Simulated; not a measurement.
# PdRh (R-3m): reference runs

Aim: a first look at PdRh with PBE, on the cell as given and on a disturbed one.

Program: an electronic-structure code. These are calculated values, not measurements. Logs are shortened: lines on timing, memory, paths and dates and some standing lists are left out, and cuts for length are marked.

## 1. The structure

Symmetry: R-3m, No. 166, trigonal system. Conventional cell: a = 2.758 Å, b = 2.758 Å, c = 13.486 Å, α = 90.00°, β = 90.00°, γ = 120.00°. Around Pd (site symmetry -3m) lie 6 Rh at 2.75 Å and 6 Pd at 2.76 Å. Rh (site symmetry -3m) has 6 Pd at 2.75 Å and 6 Rh at 2.76 Å as nearest neighbours.

The cell comes from a database or a generator and needn't be the stable form of this composition.

## 2. Single point, PBE

input.yaml reads:

```yaml
crystal:
  lattice:
    - [1.3792149729, 0.7962901359, 4.4952460509]
    - [-1.3792149729, 0.7962901359, 4.4952460509]
    - [0.0, -1.5925802718, 4.4952460509]
  atoms:
    - { symbol: Pd, position: [0.0, 0.0, 0.0] }
    - { symbol: Rh, position: [0.5, 0.5, 0.5] }
hamiltonian:
  xc: pbe
  pseudopotentials: { kind: paw }
kpoints:
  mp_grid: { grid: [11, 11, 11] }
scf:
  occupations: { method: fermi_dirac, width: 0.05 }
output:
  forces: true
  stress: true
  eigenvalues: true
  write_density: true
  write_potential: true
  elf: true
  volumetric_format: npy
```

Potentials or basis: built-in PAW.

Run with:

```console
> dft run input.yaml --threads 2 --pin off --max-ram 5120MiB --backend cpu --events-out ev --progress --plain --runs-dir out
```

The log of the run:

```text
Warning: RAYON_NUM_THREADS=2 ignored (pool sized by the plan → 2); use --threads N
basis.fft_grid_basis auto: the FFT boxes are laid along the combinations [[1, -1, 0], [0, 1, 0], [0, -1, 1]] of the cell's own vectors, 2.758, 4.769 and 2.758 Å long. The dense box has 20×32×20 points. Along the cell's own vectors, as sized, it would have 32×32×32, 2.56 times as many. Of the 12 symmetry operations that the crystal satisfies within crystal.symmetry.tolerance (time reversal apart; of a slab, those that keep its plane) the dense box along the cell's own vectors carries 12, and the one as laid loses 8 of those. basis.fft_grid_basis: typed keeps the cell's own vectors: state it where this run's energies or levels are differenced outside the engine with another run's, or held beside a run that keeps those vectors. Those combinations have planes normal to reciprocal vector 3, as the cell's own vectors have. Each planar average written beside output.write_density, output.write_potential has a row for each plane of the box: 20. The volumetric files lie along those combinations, not along the cell's own vectors: a cube or XSF file states them, and fields.json those of NumPy files.
Engine: dft, aarch64-unknown-linux-gnu
Pseudopotentials: kind: paw
Pseudopotential: Pd, paw, valence charge 18, recommended cutoff 420 eV (normal), Pd.paw
Pseudopotential: Rh, paw, valence charge 17, recommended cutoff 420 eV (normal), Rh.paw
Functional definition: PBE
  parameter kappa = 0.804
  parameter beta = 0.06672455060314922
  exchange = pbe_x(kappa = kappa, mu = beta*pi^2/3)
  correlation = pbe_c(beta = beta)
Crystal: 2 atoms, lattice volume = 29.622 Å³
Basis set: ecut = 420 eV, 555 PW (Γ), FFT grids on a1−a2, a2, −a2+a3, exchange–correlation on 40×64×40 points (8 copies of the dense FFT grid, shifted against one another)
Bands: 22, of which v1, the nominal top of the filled ones, is band 18 counted from 1 (17 counted from 0)
Symmetry: 12 space group operations
Space group: R-3m (ITA 166), of the structure as read, at distance tolerance 3.1e-5 Å
k-points: 146 of 1331
Non-local potential: Pd, projectors of the file, l = 0: 2, l = 1: 2, l = 2: 2, l = 3: 1
Non-local potential: Rh, projectors of the file, l = 0: 3, l = 1: 2, l = 2: 2, l = 3: 1
PAW form: soft (Blöchl's): semilocal exchange-correlation on the pseudo side does not see the compensation charge
PAW one-centre angular grid: Pd, 590 points (default); XC on 64 Gauss nodes
PAW one-centre angular grid: Rh, 590 points (default); XC on 64 Gauss nodes
Initial density: superposition of atomic densities (neutral atoms: chi_scale 0, normalization atom), corrected by the library's trained network
Initial wavefunctions: pseudopotential atomic-orbital guess
Functional: x = pbe(κ = 0.804, μ = 0.2195149727645171), c = pbe(β = 0.06672455060314922)
SCF iter   1: F=—  HF=-13375.581610 eV  |F-HF|=—  |Δ(HF+E_count)|=         —  Δρ=7.10e-3  dr2=1.58e-2  ethr=1.77e-3  ⟨swp⟩=5.8  Hψ=15041  notcnv=0
preconditioner: auto → Kerker (q_TF=auto, 2.805 Å⁻¹)  [metal: Δε(μ)=0.011 eV  Ē_g=8.980 eV  σ=0.050 eV  W_gap=0.06  n_scr=16 (ndim 8)  ℏωp=29.7 eV  f_vac=0.000  D(μ)=4.24/eV (n_scr^D=60)]
SCF iter   2: F=—  HF=-13375.580757 eV  |F-HF|=—  |Δ(HF+E_count)|=   8.53e-4  Δρ=3.44e-3  dr2=3.81e-3  ethr=4.51e-5  ⟨swp⟩=1.1  Hψ=4418  notcnv=0
SCF iter   3: F=—  HF=-13375.580666 eV  |F-HF|=—  |Δ(HF+E_count)|=   9.12e-5  Δρ=5.00e-4  dr2=1.46e-4  ethr=1.09e-5  ⟨swp⟩=1.0  Hψ=3212  notcnv=0
SCF iter   4: F=—  HF=-13375.580654 eV  |F-HF|=—  |Δ(HF+E_count)|=   1.22e-5  Δρ=1.22e-4  dr2=6.65e-6  ethr=4.18e-7  ⟨swp⟩=1.0  Hψ=3212  notcnv=0
SCF iter   5: F=—  HF=-13375.580670 eV  |F-HF|=—  |Δ(HF+E_count)|=   1.61e-5  Δρ=2.85e-5  dr2=5.77e-7  ethr=1.90e-8  ⟨swp⟩=1.2  Hψ=3494  notcnv=0
SCF iter   6: F=-13375.580670 eV  HF=-13375.580670 eV  |F-HF|=9.83e-9  |Δ(HF+E_count)|=   7.38e-8  Δρ=8.82e-6  dr2=1.95e-8  ethr=2.86e-10  ⟨swp⟩=7.3  Hψ=18748  notcnv=0
SCF 1 converged in 6 iterations: F = -13375.580670 eV  dr2 = 1.95e-8
SCF converged after 6 iterations
Free energy (F): -13375.580670 eV
Harris-Foulkes:  -13375.580670 eV  (|F-HF|=9.83e-9)
Internal energy: -13375.548121 eV  (E = F + TS)
E sigma→0 (E₀):  -13375.564396 eV
Entropy (-TS):   -0.032549 eV (-16.275 meV/atom)
Fermi energy:    20.092182 eV
--- Per-component energies (eV) ---
  E_band       = -253.446341
  E_kinetic    = 1085.115883
  E_local      = -3414.442958  (includes V_loc(G=0)·N_el)
  E_nonlocal   = 572.167050
  E_hartree    = 1296.734211
  E_xc         = -389.900896
  E_vxc        = -489.276945  (∫ρ·V_xc dr)
  E_paw        = -7337.099815  (= ΣΔE_a)
  E_vpaw       = -600.475191  (= ΣTr[D̂ρ^β])
  E_aug_tail   = 0.001163  (compensation charges beyond the density's cutoff)
  E_ewald      = -5188.122759
  E_smearing   = -0.032549  (= −TS)
  E_closure    = 0.000000  (closes the sum)
  Σ components = -13375.580670   (vs F -13375.580670, Δ=0.00e0)
--- Forces (eV/Å), atoms counted from 1 ---
  atom   1  Pd     0.00000000     0.00000000     0.00000000
  atom   2  Rh     0.00000000     0.00000000    -0.00000000
  max |Σ_I F_I| component: 7.64e-29 eV/Å
--- Stress (GPa, compression-positive) ---
       -2.391795       0.000000      -0.000000
        0.000000      -2.391795      -0.000000
       -0.000000      -0.000000      -1.315446
  P = ⅓ Tr σ = -2.0330 GPa (-20.330 kbar)
--- Band table (eV; the first three rows and the last of 146) ---
  k-point 0: bands = ["-64.3167", "-58.3449", "-30.1260", "-29.8375", "-29.8375", "-26.1474", "-26.0217", "-26.0217", "12.7453", "14.6175", "17.0545", "17.0545", "17.2546", "17.3015", "17.3015", "18.9258", "18.9258", "20.3579", "20.3579", "20.9538", "27.6522", "35.8093"]
  k-point 1: bands = ["-64.3139", "-58.3407", "-30.1219", "-29.8620", "-29.8435", "-26.1442", "-26.0565", "-26.0301", "13.0226", "14.8246", "16.9201", "17.1362", "17.2075", "17.3668", "17.4311", "18.7470", "18.9753", "19.2360", "20.2779", "22.3574", "27.6832", "36.0560"]
  k-point 2: bands = ["-64.3064", "-58.3293", "-30.1108", "-29.9275", "-29.8596", "-26.1492", "-26.1354", "-26.0526", "13.7852", "15.3447", "16.6067", "16.7537", "17.5693", "17.6047", "17.8046", "18.0485", "18.6077", "19.1786", "20.0667", "24.0550", "27.9426", "35.2755"]
  k-point 145: bands = ["-64.3138", "-58.3409", "-30.1109", "-29.8622", "-29.8434", "-26.1602", "-26.0564", "-26.0305", "14.6267", "14.7675", "16.6932", "16.8936", "17.4118", "17.4760", "17.7381", "17.9734", "18.5322", "18.8714", "19.6363", "19.9189", "34.3533", "35.0569"]
```

It took 2.7 s on 2 threads of Arm Neoverse V2, shared host; peak memory 0.36 GiB.

Results:

| Property | Result |
| --- | --- |
| Free energy | -13375.5807 eV |
| Pressure | -2.0 GPa |
| Band gap on the k mesh | none (metal or under the smearing width) |

Stress tensor (GPa, compression positive):
```
-2.39  0.00  0.00
 0.00 -2.39  0.00
 0.00  0.00 -1.32
```

## 3. Single point, PBE (atoms moved at random, drawn with an rms of 0.05 Å)

Changes to input.yaml since step 2:

```diff
@@ -6,4 +6,4 @@
   atoms:
-    - { symbol: Pd, position: [0.0, 0.0, 0.0] }
-    - { symbol: Rh, position: [0.5, 0.5, 0.5] }
+    - { symbol: Pd, position: [0.006837, -0.001594, -0.010057] }
+    - { symbol: Rh, position: [0.518727, 0.488009, 0.495226] }
 hamiltonian:
@@ -19,5 +19 @@
   eigenvalues: true
-  write_density: true
-  write_potential: true
-  elf: true
-  volumetric_format: npy
```

Potentials or basis: built-in PAW.

Run with:

```console
> dft run input.yaml --threads 2 --pin off --max-ram 5120MiB --backend cpu --events-out ev --progress --plain --runs-dir out
```

The log of the run:

```text
Warning: RAYON_NUM_THREADS=2 ignored (pool sized by the plan → 2); use --threads N
basis.fft_grid_basis auto: the FFT boxes are laid along the combinations [[1, 0, -1], [0, 1, -1], [0, 0, 1]] of the cell's own vectors, 2.758, 2.758 and 4.769 Å long. The dense box has 20×20×32 points. Along the cell's own vectors, as sized, it would have 32×32×32, 2.56 times as many. basis.fft_grid_basis: typed keeps the cell's own vectors: state it where this run's energies or levels are differenced outside the engine with another run's, or held beside a run that keeps those vectors.
Engine: dft, aarch64-unknown-linux-gnu
Pseudopotentials: kind: paw
Pseudopotential: Pd, paw, valence charge 18, recommended cutoff 420 eV (normal), Pd.paw
Pseudopotential: Rh, paw, valence charge 17, recommended cutoff 420 eV (normal), Rh.paw
Functional definition: PBE
  parameter kappa = 0.804
  parameter beta = 0.06672455060314922
  exchange = pbe_x(kappa = kappa, mu = beta*pi^2/3)
  correlation = pbe_c(beta = beta)
Crystal: 2 atoms, lattice volume = 29.622 Å³
Basis set: ecut = 420 eV, 555 PW (Γ), FFT grids on a1−a3, a2−a3, a3, exchange–correlation on 40×40×64 points (8 copies of the dense FFT grid, shifted against one another)
Bands: 22, of which v1, the nominal top of the filled ones, is band 18 counted from 1 (17 counted from 0)
Symmetry: 1 space group operations
Space group: P1 (ITA 1), of the structure as read, at distance tolerance 3.1e-5 Å
k-points: 666 of 1331 (time reversal used)
Non-local potential: Pd, projectors of the file, l = 0: 2, l = 1: 2, l = 2: 2, l = 3: 1
Non-local potential: Rh, projectors of the file, l = 0: 3, l = 1: 2, l = 2: 2, l = 3: 1
PAW form: soft (Blöchl's): semilocal exchange-correlation on the pseudo side does not see the compensation charge
PAW one-centre angular grid: Pd, 590 points (default); XC on 64 Gauss nodes
PAW one-centre angular grid: Rh, 590 points (default); XC on 64 Gauss nodes
[... 19 lines left out ...]
--- Per-component energies (eV) ---
  E_band       = -253.470813
  E_kinetic    = 1085.146387
  E_local      = -3416.096503  (includes V_loc(G=0)·N_el)
  E_nonlocal   = 572.173479
  E_hartree    = 1297.539308
  E_xc         = -389.908939
  E_vxc        = -489.287908  (∫ρ·V_xc dr)
  E_paw        = -7337.104689  (= ΣΔE_a)
  E_vpaw       = -600.482371  (= ΣTr[D̂ρ^β])
  E_aug_tail   = 0.001155  (compensation charges beyond the density's cutoff)
  E_ewald      = -5187.292465
  E_smearing   = -0.032503  (= −TS)
  E_closure    = 0.000000  (closes the sum)
  Σ components = -13375.574770   (vs F -13375.574770, Δ=0.00e0)
--- Forces (eV/Å), atoms counted from 1 ---
  atom   1  Pd     0.08912471    -0.02121114     0.29321986
  atom   2  Rh    -0.08912234     0.02121058    -0.29322051
  max |Σ_I F_I| component: 2.37e-6 eV/Å
--- Stress (GPa, compression-positive) ---
       -2.284281      -0.052908       0.103515
       -0.052907      -2.314536      -0.049820
        0.103515      -0.049820      -1.096841
  P = ⅓ Tr σ = -1.8986 GPa (-18.986 kbar)
--- Band table (eV; the first three rows and the last of 666) ---
  k-point 0: bands = ["-64.3174", "-58.3449", "-30.1273", "-29.8386", "-29.8379", "-26.1481", "-26.0219", "-26.0209", "12.7454", "14.6154", "17.0523", "17.0530", "17.2538", "17.2994", "17.3006", "18.9219", "18.9286", "20.3551", "20.3593", "20.9573", "27.6447", "35.8116"]
  k-point 1: bands = ["-64.3146", "-58.3406", "-30.1232", "-29.8628", "-29.8442", "-26.1449", "-26.0562", "-26.0298", "13.0228", "14.8223", "16.9173", "17.1340", "17.2058", "17.3661", "17.4304", "18.7472", "18.9739", "19.2375", "20.2779", "22.3592", "27.6771", "36.0576"]
  k-point 2: bands = ["-64.3071", "-58.3292", "-30.1121", "-29.9283", "-29.8603", "-26.1489", "-26.1361", "-26.0523", "13.7852", "15.3414", "16.6027", "16.7526", "17.5650", "17.6048", "17.8046", "18.0496", "18.6093", "19.1774", "20.0691", "24.0563", "27.9391", "35.2756"]
  k-point 665: bands = ["-64.2829", "-58.2923", "-30.1369", "-30.0762", "-29.9122", "-26.4411", "-26.1246", "-26.1074", "15.2002", "15.4452", "15.7301", "16.4414", "17.5441", "18.0344", "18.1804", "19.0566", "19.8408", "20.7330", "22.6294", "24.8875", "27.8106", "31.2954"]
```

Wall time 13 s (2 threads of Arm Neoverse V2, shared host); peak memory 0.65 GiB.

What came out:

```yaml
Free_energy: -13375.5748 eV
Pressure: -1.9 GPa
Largest_force: 0.307 eV/Å
Band_gap_on_the_k_mesh: none (metal or under the smearing width)
```

Forces in eV/Å, atoms in the order of the input:
```
Pd   0.089 -0.021  0.293
Rh  -0.089  0.021 -0.293
```

Stress tensor (GPa, compression positive):
```
-2.28 -0.05  0.10
-0.05 -2.31 -0.05
 0.10 -0.05 -1.10
```
